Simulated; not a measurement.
## BiSe (Fm-3m), clamped-ion strain scan

Method: DFT PBE, scalar-relativistic, plane waves, PAW. Cutoff 420 eV, Γ-centred 18×18×18 k-points, Gaussian smearing of 0.15 eV. Spin–orbit coupling is left out, which can shift energies with elements as heavy as these. No spin polarisation. Energies are free energies at this smearing, counted from the undisturbed cell; pressure is positive in compression.

The starting cell (relaxed at this level; with this scan's settings it stands at 0.1 GPa; it needn't be the usual structure):

```xyz
2
Lattice="0.0000 3.0801 3.0801 3.0801 0.0000 3.0801 3.0801 3.0801 0.0000" Properties=species:S:1:pos:R:3 pbc="T T T"
Bi    0.0000    0.0000    0.0000
Se    3.0801    3.0801    3.0801
```

The cell is strained by ε times the Voigt pattern (1, 1, 0, 0, 0, 0) (xx, yy, zz, yz, xz, xy; engineering shear) with fractional coordinates fixed. The cell is metallic on the mesh throughout.

| ε | ΔE (meV/atom) | stress summed along the pattern (GPa, tension positive) | pressure (GPa) |
| --- | --- | --- | --- |
| -0.0200 | 11.5 | -6.45 | 2.6 |
| -0.0150 | 6.5 | ? | ? |
| -0.0100 | 3.0 | -3.14 | 1.3 |
| 0.0000 | 0.0 | -0.21 | 0.1 |
| 0.0050 | 0.4 | 1.13 | -0.4 |
| 0.0150 | 4.8 | 3.55 | -1.4 |
| 0.0200 | ? | 4.65 | ? |

Give the withheld values.

stress summed along the pattern (GPa, tension positive) at ε = -0.0150: -4.74; pressure (GPa) at ε = -0.0150: 1.9; ΔE (meV/atom) at ε = 0.0200: 8.6; pressure (GPa) at ε = 0.0200: -1.9.

Cost: 7 runs of about 1.9 core-minutes in all, on Intel Xeon Platinum 8488C (Sapphire Rapids) (shared hosts).